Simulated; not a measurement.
**Compressing Al₃V: a fit and a missing row**

Al₃V, I4/mmm, a = 3.768 Å, c = 8.310 Å. The structure is a Materials Project entry; whether it is the stable form wasn't checked. The program: PBE, PAW, 420 eV, Γ-centred 16×16×16 mesh on 4 atoms, Gaussian smearing 0.10 eV; no spin polarisation. Shape and atoms are relaxed at each volume; pressure is positive in compression.

```
V (Å³/atom) P (GPa)
     12.978    19.98
     13.421    13.78
     13.863     8.46
     14.306        ?
     14.748     0.00
     15.191    -3.36
     15.633    -6.23
     16.223    -9.43
```

Take V0 = 14.748 Å³/atom, fit the third-order Birch–Murnaghan form to the other rows, and predict the missing pressure.

With the Eulerian strain f = ½[(V0/V)^(2/3) − 1] and y = P/[3f(1 + 2f)^(5/2)], the form is the line y = B0 + 1.5 B0 (B0′ − 4) f. Rows (f, y): 0.04449, 121.0; 0.03244, 121.0; 0.02106, 120.8; -0.00977, 120.4; -0.01905, 120.1; -0.03079, 119.7. Means f = 0.006397, y = 120.50; Σ(Δf)² = 0.004636, ΣΔfΔy = 0.07801; the slope is their ratio. y = 120.4 + 16.83 f GPa, so B0 = 120.4 GPa and B0′ = 4 + 2 × (16.83)/(3 × 120.4) = 4.09. At V = 14.306, f = 0.01025, y = 120.57 and P = 3.90 GPa. The run gave 3.91 GPa, so the fit is 0.01 GPa too low, within the rms miss on the fitted rows (0.01 GPa).

Cost: 8 runs of about 6.1 core-minutes in all, on Arm Neoverse V2 (shared hosts).